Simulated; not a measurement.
How the vibrations of TiC change with volume

Method: DFT PBE, scalar-relativistic, plane waves, PAW. Plane waves to 420 eV; Γ-centred k mesh 16×16×16; Fermi-Dirac smearing of 0.15 eV. No spin polarisation. Phonons by linear response, acoustic sum rule imposed.

Equilibrium structure at this level:
```cif
data_structure
_symmetry_space_group_name_H-M 'P 1'
_symmetry_Int_Tables_number 1
_cell_length_a 3.0641
_cell_length_b 3.0641
_cell_length_c 3.0641
_cell_angle_alpha 60.000
_cell_angle_beta 60.000
_cell_angle_gamma 60.000
_cell_volume 20.34
loop_
_atom_site_label
_atom_site_type_symbol
_atom_site_fract_x
_atom_site_fract_y
_atom_site_fract_z
_atom_site_occupancy
Ti1 Ti 0.00000 0.00000 0.00000 1
C1 C 0.50000 0.50000 0.50000 1
```

In a metal, frequencies depend on the k mesh and the smearing, soft modes most.

Cells at 0.98 and 1.02 times the equilibrium volume were relaxed in shape and atoms as far as symmetry leaves them free; γ = −d ln ν / d ln V, modes matched by rank.

Task: Give the optical frequencies at Γ (cm⁻¹) at the three volumes and the mode Grüneisen parameters.

Result:
```tsv
0.98 V	V	1.02 V	γ	degeneracy
534	514	494	1.94	3
```

Task: What pressures hold the two strained cells, and what bulk modulus follows?

Result: 5.27 GPa at 0.98 V and -4.75 GPa at 1.02 V, so B = −dP/d ln V ≈ 251 GPa.

Cost: 6 runs of about 1.4 core-minutes in all, on Intel Xeon Platinum 8259CL (Skylake/Cascade Lake) (shared hosts).